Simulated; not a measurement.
CuO (Tenorite): band structure with PBE

Crystal: CuO (Tenorite).

```
CELL_PARAMETERS angstrom
2.34465 -1.71340 0.00000
2.34465 1.71340 0.00000
-0.86055 0.00000 5.05944
ATOMIC_POSITIONS crystal
Cu 0.49680 0.00320 0.50000
Cu 0.00320 0.49680 0.00000
O 0.40560 0.57140 0.75370
O 0.57140 0.40560 0.25370
```

```
Program                             : unnamed code
Task                                : band structure
Functional                          : PBE
Potentials or basis                 : PseudoDojo stringent (PBE files)
Cutoff                              : 1415 eV
Density cutoff                      : 5660 eV
k mesh                              : 10 × 10 × 5
Occupations                         : fermi-dirac, width 0.05 eV
Spin                                : no spin polarisation
Path                                : [["G", "Y", "F", "L", "I"], ["I1", "Z", "F1"], ["Y", "X1"], ["X", "G", "N"], ["M", "G"]]
Points for each segment of the path : 14
```

```
Pressure               : 5.5 GPa
Largest force          : 0.760 eV/Å
Band gap on the k mesh : none (metal or under the smearing width)
```

Forces on the atoms (eV/Å):
```
Cu  -0.630 -0.348  0.244
Cu  -0.630  0.348  0.244
O    0.630 -0.314 -0.244
O    0.630  0.314 -0.244
```

Stress tensor (GPa, compression positive):
```
 5.23  0.00 -1.66
 0.00  6.60  0.00
-1.66  0.00  4.75
```

Levels at the corners of the path, in eV from the Fermi level:
```csv
point,band 22,band 23,band 24,band 25,band 26,band 27,band 28,band 29
Γ,-2.15,-2.07,-1.59,0.22,0.91,1.68,6.01,8.09
Y,-2.05,-1.65,-1.15,-0.61,1.06,3.34,7.00,8.51
F,-1.78,-1.30,-1.26,-0.64,0.19,4.23,6.12,8.67
L,-1.60,-1.24,-1.24,-0.42,-0.42,5.20,5.20,8.95
I,-1.74,-1.42,-1.42,-0.28,-0.28,5.83,5.83,9.03
I1,-1.74,-1.42,-1.42,-0.28,-0.28,5.83,5.83,9.03
Z,-2.17,-1.44,-1.44,0.24,0.24,3.89,3.89,11.65
F1,-1.78,-1.30,-1.26,-0.64,0.19,4.23,6.12,8.67
Y,-2.05,-1.65,-1.15,-0.61,1.06,3.34,7.00,8.51
X1,-1.94,-1.37,-1.30,-1.22,0.88,4.85,7.16,7.64
X,-1.94,-1.37,-1.30,-1.22,0.88,4.85,7.16,7.64
Γ,-2.15,-2.07,-1.59,0.22,0.91,1.68,6.01,8.09
N,-1.53,-1.45,-1.34,-0.04,0.28,4.85,6.26,6.89
M,-2.08,-1.67,-1.53,-0.08,0.73,5.09,6.47,8.06
Γ,-2.15,-2.07,-1.59,0.22,0.91,1.68,6.01,8.09
```

Run time: 36 s on 2 threads of Intel(R) Xeon(R) 6975P-C (Granite Rapids) (shared host), peak memory 0.91 GiB.

Caveat: the run has no spin polarisation; semilocal functionals often make such compounds metallic where correlation or magnetic order opens a gap, which also shifts bond lengths. With open d or f shells a metallic result of PBE can be an artefact of self-interaction; +U or a hybrid may open a gap.
